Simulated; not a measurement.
The system is Fe2O3 (Hematite).

```
CELL_PARAMETERS angstrom
2.51900 1.45435 4.59067
-2.51900 1.45435 4.59067
0.00000 -2.90869 4.59067
ATOMIC_POSITIONS crystal
Fe 0.35530 0.35530 0.35530
Fe 0.14470 0.14470 0.14470
Fe 0.64470 0.64470 0.64470
Fe 0.85530 0.85530 0.85530
O 0.55590 0.25000 0.94410
O 0.25000 0.94410 0.55590
O 0.94410 0.55590 0.25000
O 0.44410 0.75000 0.05590
O 0.75000 0.05590 0.44410
O 0.05590 0.44410 0.75000
```

```yaml
Program: an electronic-structure code
Task: relaxation of cell and atoms
Functional: PBE
Dispersion: D3(BJ)
Potentials_or_basis: built-in PAW
Cutoff: "420 eV (not typed: the program's choice for these potentials)"
k_mesh: 7 × 7 × 7
Occupations: fermi-dirac, width 0.05 eV
Spin: collinear spin, ferromagnetic start
Starting_moments: "[3.0, 3.0, 3.0, 3.0, 0.0, 0.0, 0.0, 0.0, 0.0, 0.0] μB"
```

At the start: volume 10.09 Å³/atom.

Task: Where does the relaxation end?

Result: It ends after 12 steps and the volume is 8.63 Å³/atom (-14.5 %); space group R-3c (No. 167, to 0.05 Å); moment 4.00 μB per cell.

Step by step:
```
step  energy change (eV)  largest force (eV/Å)  volume (Å³)
   1              0.0000                0.8694       100.91
   2             -0.2686                0.7747        99.11
   3             -0.7079                1.4791        88.28
   4             -1.1505                0.4848        91.17
   5             -1.3008                0.5551        85.43
   6             -1.4117                0.0757        86.59
   7             -1.4132                0.0211        86.47
   8             -1.4129                0.0086        86.54
   9             -1.4131                0.0003        86.50
  10             -1.3761                0.0018        86.50
  11             -1.3778                0.0002        86.29
  12             -1.3765                0.0002        86.29
```

Final structure:
```xyz
10
Lattice="2.3745 1.3709 4.4177 -2.3745 1.3709 4.4177 0.0000 -2.7419 4.4177" Properties=species:S:1:pos:R:3 pbc="T T T"
Fe    0.0000    0.0000    4.5785
Fe    0.0000    0.0000    2.0480
Fe    0.0000    0.0000    8.6744
Fe    0.0000    0.0000   11.2050
O     0.7450   -1.4516    7.7309
O    -1.6296    0.0806    7.7309
O     0.8846    1.3709    7.7309
O    -0.7450    1.4516    5.5221
O     1.6296   -0.0806    5.5221
O    -0.8846   -1.3709    5.5221
```

Caveat: the plane-wave basis is chosen anew once the cell has moved, so the energies of steps on either side of that aren't comparable; the pressure holds a Pulay correction of +1.0 GPa for the finite cutoff; the volume moved by -14 % from the deposited cell, more than functionals usually miss; only a ferromagnetic start was run, and an antiferromagnetic order may lie lower in energy.

The PBE+D3(BJ) cell relaxation behind this (10 atoms in its input) took 3.2 min of wall time on 4 threads of Intel Xeon at 2.7 GHz, with a peak memory of 0.85 GiB. Command: `dft run input.yaml --threads 4 --pin off --max-ram 11264MiB --backend cpu --events-out ev --progress --plain --runs-dir out`. The host was shared, so the time is rough. The program was a development build.
